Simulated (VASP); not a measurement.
# ZrO2 (P4_2/nmc) in VASP: settings compared, part 2 of 2

VASP 6.6.1. The steps go on from the part before.

### Step 4. Relaxation of cell and atoms, BLYP+D3(BJ)

INCAR

```
PREC = Accurate
ENCUT = 600
EDIFF = 1E-6
ISMEAR = -1
SIGMA = 0.05
LREAL = F
LASPH = T
NELM = 60
ALGO = Normal
ISIF = 3
LWAVE = F
LCHARG = F
GGA = B5
ALDAX = 1.0
AGGAX = 1.0
AGGAC = 1.0
ALDAC = 0.0
IVDW = 12
VDW_S6 = 1.0
VDW_S8 = 2.6996
VDW_A1 = 0.4298
VDW_A2 = 4.2359
IBRION = 2
NSW = 60
EDIFFG = -0.01
```

KPOINTS

```
Automatic mesh
0
Gamma
  7 7 5
```

POSCAR

```
ZrO2
1.0
    3.5961000000      0.0000000000      0.0000000000
    0.0000000000      3.5961000000      0.0000000000
    0.0000000000      0.0000000000      5.1770000000
Zr O
2 4
Direct
    0.5000000000      0.5000000000      0.5000000000
    0.0000000000      0.0000000000      0.0000000000
    0.5000000000      0.0000000000      0.7970000000
    0.5000000000      0.0000000000      0.2970000000
    0.0000000000      0.5000000000      0.7030000000
    0.0000000000      0.5000000000      0.2030000000
```

Command:

```sh
$ cat potpaw_PBE.64/Zr_sv/POTCAR potpaw_PBE.64/O/POTCAR > POTCAR
$ mpirun -np 1 vasp_std > vasp.out
```

It converged, with:

| Quantity | Value |
| --- | --- |
| Free energy | -58.3831 eV |
| Relaxed volume | 11.40 Å³/atom |
| Relaxed cell | a = 3.614 Å, b = 3.614 Å, c = 5.235 Å, α = 90.00°, β = 90.00°, γ = 90.00° |
| Space group after relaxing (to 0.05 Å) | P4_2/nmc (No. 137) |
| Energy gained by relaxing | 2.8 meV/atom |
| Ionic steps | 10 |
| Pressure after relaxing | 0.0 GPa |
| Band gap on the k mesh | 4.05 eV, indirect (least direct gap 4.13 eV) |
| Dispersion energy per atom | -0.579 eV |

Stress tensor (GPa, compression positive):
```
-0.09  0.00  0.00
 0.00 -0.09  0.00
 0.00  0.00  0.05
```

Step by step:
```tsv
step	energy change (eV)	largest force (eV/Å)	pressure (GPa)	volume (Å³)
1	0.0000	0.0186	3.88	66.95
2	0.0123	0.1691	-5.10	69.60
3	-0.0131	0.0620	-0.04	68.05
4	-0.0131	0.0604	0.01	68.02
5	-0.0140	0.0595	0.03	68.06
6	-0.0146	0.0573	0.05	68.11
7	-0.0153	0.0453	0.10	68.15
8	-0.0164	0.0087	0.06	68.28
9	-0.0164	0.0014	0.07	68.31
10	-0.0165	0.0020	-0.05	68.38
```

Final structure:
```yaml
crystal:
  lattice:
    - [3.61410, 0.00000, 0.00000]
    - [0.00000, 3.61410, 0.00000]
    - [0.00000, 0.00000, 5.23493]
  atoms:
    - { symbol: Zr, position: [0.50000, 0.50000, 0.50000] }
    - { symbol: Zr, position: [0.00000, 0.00000, 0.00000] }
    - { symbol: O, position: [0.50000, 0.00000, 0.80118] }
    - { symbol: O, position: [0.50000, 0.00000, 0.30118] }
    - { symbol: O, position: [0.00000, 0.50000, 0.69882] }
    - { symbol: O, position: [0.00000, 0.50000, 0.19882] }
```

Levels at points of the mesh, in eV from the valence-band top:
```
           k point  band 22  band 23  band 24  band 25  band 26  band 27
(0.00, 0.00, 0.00)    -0.12    -0.08    -0.08     4.05     4.58     5.20
```

Caveat: the PAW data sets were made with another functional, which shifts forces and pressure a little; an odd mesh through Γ misses points on the zone boundary, where band edges often lie.

### Step 5. Relaxation of cell and atoms, BLYP+D4

INCAR

```
SYSTEM = ZrO2
AGGAC = 1.0
AGGAX = 1.0
ALDAC = 0.0
ALDAX = 1.0
ALGO = Fast
EDIFF = 1E-7
EDIFFG = -0.02
ENCUT = 600
GGA = B5
IBRION = 2
ISIF = 3
ISMEAR = -1
IVDW = 13
LASPH = .TRUE.
LCHARG = .FALSE.
LREAL = .FALSE.
LWAVE = .FALSE.
NELM = 80
NSW = 40
PREC = Accurate
SIGMA = 0.05
VDW_A1 = 0.44488865
VDW_A2 = 4.0933009
VDW_S6 = 1.0
VDW_S8 = 2.34076671
```

KPOINTS

```
k-points
0
G
  7 7 5
  0 0 0
```

POSCAR is that of step 4.

Command:

```sh
$ cat potpaw_PBE.64/Zr_sv/POTCAR potpaw_PBE.64/O/POTCAR > POTCAR
$ mpirun -np 1 vasp_std > vasp.out
```

It converged, with:

| Item | Value |
| --- | --- |
| Free energy | -57.1820 eV |
| Relaxed volume | 11.56 Å³/atom |
| Relaxed cell | a = 3.623 Å, b = 3.623 Å, c = 5.286 Å, α = 90.00°, β = 90.00°, γ = 90.00° |
| Space group after relaxing (to 0.05 Å) | P4_2/nmc (No. 137) |
| Energy gained by relaxing | 7.5 meV/atom |
| Ionic steps | 11 |
| Pressure after relaxing | 0.1 GPa |
| Largest force after relaxing | 0.004 eV/Å |
| Band gap on the k mesh | 4.07 eV, indirect (least direct gap 4.15 eV) |
| Dispersion energy per atom | -0.372 eV |

Forces in eV/Å, atoms in the order of the input:
```
Zr   0.000  0.000  0.000
Zr   0.000  0.000  0.000
O    0.000  0.000 -0.004
O    0.000  0.000 -0.004
O    0.000  0.000  0.004
O    0.000  0.000  0.004
```

Stress tensor (GPa, compression positive):
```
 0.13  0.00  0.00
 0.00  0.13  0.00
 0.00  0.00 -0.05
```

The path:
```
step  energy change (eV)  largest force (eV/Å)  pressure (GPa)  volume (Å³)
   1              0.0000                0.0286            5.64        66.95
   2              0.0194                0.2807           -6.79        70.82
   3             -0.0285                0.1419           -0.12        68.60
   4             -0.0285                0.1398           -0.04        68.57
   5             -0.0324                0.1320            0.03        68.65
   6             -0.0386                0.1061            0.21        68.87
   7             -0.0392                0.0934            0.31        68.97
   8             -0.0415                0.0746            0.17        69.08
   9             -0.0449                0.0223           -0.21        69.40
  10             -0.0451                0.0077           -0.30        69.49
  11             -0.0452                0.0040            0.07        69.38
```

Final structure:
```
Zr O
1.0
     3.62266    0.00000    0.00000
     0.00000    3.62266    0.00000
     0.00000    0.00000    5.28637
Zr O
2 4
Direct
  0.50000 0.50000 0.50000
  0.00000 0.00000 0.00000
  0.50000 0.00000 0.80710
  0.50000 0.00000 0.30710
  0.00000 0.50000 0.69290
  0.00000 0.50000 0.19290
```

Levels at points of the mesh, in eV from the valence-band top:
| k point | band 22 | band 23 | band 24 | band 25 | band 26 | band 27 |
| --- | --- | --- | --- | --- | --- | --- |
| (0.00, 0.00, 0.00) | -0.15 | -0.08 | -0.08 | 4.07 | 4.61 | 5.16 |

Caveat: the PAW data sets were made with another functional, which shifts forces and pressure a little; an odd mesh through Γ misses points on the zone boundary, where band edges often lie.

### Step 6. Overview

| task | level | cell | cutoff (eV) | smearing | gap on the mesh (eV) | pressure (GPa) | relaxed volume (Å³/atom) |
| --- | --- | --- | --- | --- | --- | --- | --- |
| single point | PBE | as given | 520 | gaussian 0.014 eV | 4.01 | 5.7 | - |
| relaxation of cell and atoms | BLYP+D3 | relaxed | 600 | fermi-dirac 0.05 eV | 4.06 | 0.0 | 11.61 |
| relaxation of cell and atoms | BLYP+D3(BJ) | relaxed | 600 | fermi-dirac 0.05 eV | 4.05 | 0.0 | 11.40 |
| relaxation of cell and atoms | BLYP+D4 | relaxed | 600 | fermi-dirac 0.05 eV | 4.07 | 0.1 | 11.56 |

Alike in all rows: potentials or basis VASP PAW PBE potentials, release 64 (Zr_sv, O); no spin polarisation; k mesh 7 × 7 × 5.

Caveats: an odd mesh through Γ misses points on the zone boundary, where band edges often lie; the PAW data sets were made with another functional, which shifts forces and pressure a little (some runs).

Total energies depend on the potentials used, so only differences within one code and one set of settings carry meaning.
